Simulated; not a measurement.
## A vibration from a frozen displacement in GeS

These are results of an electronic-structure code, DFT PBEsol, scalar-relativistic, plane waves, PAW, not measurements. Settings: plane waves to 420 eV, k-mesh 10×10×10 (Γ-centred), Gaussian smearing 0.03 eV. No spin polarisation. Energies are free energies at this smearing, counted from the undisturbed cell; pressure is positive in compression.

Reference structure (relaxed at this level; this form isn't the usual structure):

```
Ge S
1.0
     1.90590   -5.27562    0.00000
     1.90590    5.27562    0.00000
     0.00000    0.00000    3.79550
Ge S
2 2
Direct
  0.86944 0.13056 0.25000
  0.13056 0.86944 0.75000
  0.64408 0.35592 0.25000
  0.35592 0.64408 0.75000
```

The cell holds layers, chains or molecules and no dispersion correction was added, so their binding is poorly described.

Atom 1 (Ge) is moved by x along the Cartesian unit vector (0.000, 1.000, 0.000); the cell and all other atoms stay fixed. The cell's volume is 76.33 Å³; the moved atoms weigh 72.630 u together and the others 136.750 u.

```csv
x (Å),ΔE (meV/cell),total force on the moved atoms along the move (eV/Å),pressure (GPa)
-0.1000,26.29,0.4800,-1.1771
-0.0800,17.42,0.4054,-0.9631
-0.0600,10.14,0.3207,-0.7408
-0.0200,1.21,0.1186,-0.2639
0.0000,0.00,0.0000,-0.0062
0.0400,5.35,-0.2766,0.5515
0.0600,12.45,-0.4364,0.8533
0.0800,22.91,-0.6119,1.1717
0.1000,37.04,-0.8041,1.5078
```

**Question.** What frequency belongs to this motion?

**Answer.** The force constant is k = −dF/dx = 6.258 eV/Å², from the parabola through x = -0.0200, 0 and 0.0400. In every cell the moved atoms swing against the rest, so the mass is μ = m₁m₂/(m₁ + m₂) = 47.436 u, and ν̃ = 521.5 cm⁻¹ × √(|k|/μ) = 189 cm⁻¹. The pattern needn't be a normal mode: ν̃² is then a weighted mean of the squared nonzero frequencies at the zone centre of this cell, taken without macroscopic field, so it lies between the lowest and the highest of them.

**Question.** How far does the harmonic law reach?

**Answer.** At x = -0.100 Å, kx²/2 = 31.29 meV against the computed 26.29 meV (-16.0 %): the well softens in this direction at large amplitude.

Timing: 9 of the runs behind this (PBEsol single point; inputs of 4 atoms) needed 12 to 36 s of wall time each (median 28 s), on 1 to 2 threads of Arm Neoverse V2 or Intel Xeon Platinum 8259CL (Skylake/Cascade Lake). Launch command of the longest: `dft run input.yaml --threads 1 --pin off --max-ram 2560MiB --backend cpu --events-out ev --progress --plain --runs-dir out`. The hosts were shared, so the times are rough. The program was a development build.
